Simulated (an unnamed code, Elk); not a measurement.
## Band table of Zr

```xyz
1
Lattice="-1.7908 1.7908 1.7908 1.7908 -1.7908 1.7908 1.7908 1.7908 -1.7908" Properties=species:S:1:pos:R:3 pbc="T T T"
Zr    0.0000    0.0000    0.0000
```

Structure from Materials Project entry mp-41 (possibly hypothetical), not relaxed further.

Method: DFT, PBE, all-electron APW+lo, Dirac cores, scalar-relativistic bands with second-variational spin-orbit coupling in Elk 11.2.3 with local patches.

Settings: a Γ-centred 13×13×13 k mesh, Fermi–Dirac smearing of 0.0544 eV, R·Kmax = 8 on the mean sphere radius, lmax = 10, no spin polarisation; the unnamed code's LAPW agrees with Elk's plain run of this crystal in finding no gap (where the two part, Elk's levels and gaps are left out); second-variational spin–orbit splittings of p shells run somewhat low.

Path points, in fractions of the reciprocal vectors: Γ (0.000, 0.000, 0.000), H (0.500, -0.500, 0.500), N (0.000, 0.000, 0.500), P (0.250, 0.250, 0.250). Levels in eV from the Fermi level, one of each degenerate spinor pair; bands 9 to 23, counted from the lowest band of the run. The gap is zero.

```
# k(1/Å) point b9 b11 b13 b15 b17 b19 b21 b23
0.000 Γ -5.40 1.09 1.09 1.17 3.64 3.64 13.18 13.18
0.351 - -4.73 1.01 1.06 1.44 2.60 4.01 14.23 14.47
0.702 - -3.09 0.64 1.13 1.21 2.36 4.62 13.46 16.05
1.053 - -1.77 -1.09 1.97 2.08 3.72 4.70 13.48 14.23
1.403 - -2.21 -2.13 3.72 3.85 5.11 6.13 10.23 10.50
1.754 H -2.60 -2.60 5.73 5.73 5.84 7.26 7.75 7.75
2.064 - -2.29 -2.21 3.65 3.81 5.86 7.48 8.81 9.66
2.374 - -1.87 -1.10 1.38 2.04 6.10 6.89 9.75 11.99
2.685 - -2.40 -0.16 0.49 2.64 5.49 6.36 10.31 12.24
2.995 N -2.83 -0.70 1.64 3.64 4.32 6.46 10.42 10.56
3.305 - -2.86 -0.48 0.78 3.58 4.10 5.18 11.28 11.84
3.615 - -3.64 0.09 0.42 3.11 3.19 3.78 13.14 14.37
3.925 - -4.87 0.78 0.96 1.64 3.22 3.65 13.59 14.20
4.235 Γ -5.40 1.09 1.09 1.17 3.64 3.64 13.18 13.18
4.615 - -4.63 0.66 0.68 2.05 3.41 3.45 13.76 14.56
4.995 - -2.81 -0.31 -0.29 3.67 3.74 4.70 13.73 13.87
5.375 - -0.93 -0.76 -0.72 4.20 4.26 8.08 9.64 11.95
5.754 P -0.63 -0.50 -0.50 4.45 4.45 7.65 10.64 10.75
6.134 - -1.34 -0.36 -0.27 4.15 4.23 8.33 9.95 9.98
6.514 - -0.96 -0.91 -0.55 3.95 4.03 8.98 9.92 10.00
6.894 - -2.09 -2.07 2.41 4.75 4.79 8.74 8.97 9.13
7.274 H -2.60 -2.60 5.73 5.73 5.84 7.26 7.75 7.75
8.793 P -0.63 -0.50 -0.50 4.45 4.45 7.65 10.64 10.75
9.085 - -1.24 -0.82 0.16 4.21 4.42 8.41 8.96 11.57
9.378 - -2.36 -0.78 1.10 3.81 4.36 7.26 9.83 10.96
9.670 N -2.83 -0.70 1.64 3.64 4.32 6.46 10.42 10.56
```

Wall time of the runs: unnamed code, 8.7 s on one thread of Arm Neoverse V1. The hosts were shared with other jobs. The unnamed code was a development build.
